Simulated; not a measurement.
# SnO2: the effect of functional

SnO2:

```
CELL_PARAMETERS angstrom
1.60624 0.92736 4.76837
-1.60624 0.92736 4.76837
0.00000 -1.85473 4.76837
ATOMIC_POSITIONS crystal
Sn 0.50000 0.50000 0.50000
O 0.76283 0.76283 0.76283
O 0.23717 0.23717 0.23717
```

Measurements of this composition are mostly on another form, of space group No. 136.

The cell isn't the ideal one: volume scaled by 0.98.

Alike in all runs:

| Property | Result |
| --- | --- |
| Program | unnamed code |
| Task | single point |
| Potentials or basis | all-electron LAPW, scalar-relativistic |
| Cutoff | 358 eV (chosen from the basis error) |
| Basis error allowed | 0.002 eV/atom |
| k mesh | 10 × 10 × 10 |
| Occupations | fermi-dirac, width 0.05 eV |
| Spin | no spin polarisation |

```tsv
functional	gap on the mesh (eV)	pressure (GPa)	largest force (eV/Å)
LDA	?	?	?
PBEsol	2.00	-2.4	0.19
r2SCAN	2.58	-4.3	0.42
```

Q: What does the run with functional LDA give?

A: gap on the mesh 1.90 eV; pressure -6.5 GPa; largest force 0.47 eV/Å.

Caveats: spin-orbit coupling is left out, which moves the levels of the heavy elements.

A k mesh can miss the band edges.

Wall time of the runs with 3 atoms in the input: PBEsol single point, 25 s; LDA single point, 28 s; r2SCAN single point, 31 s. They ran on 2 threads of Intel Xeon at 2.7 GHz. The times give a sense of scale, and aren't a controlled comparison. The hosts were shared with other jobs. The program was a development build.
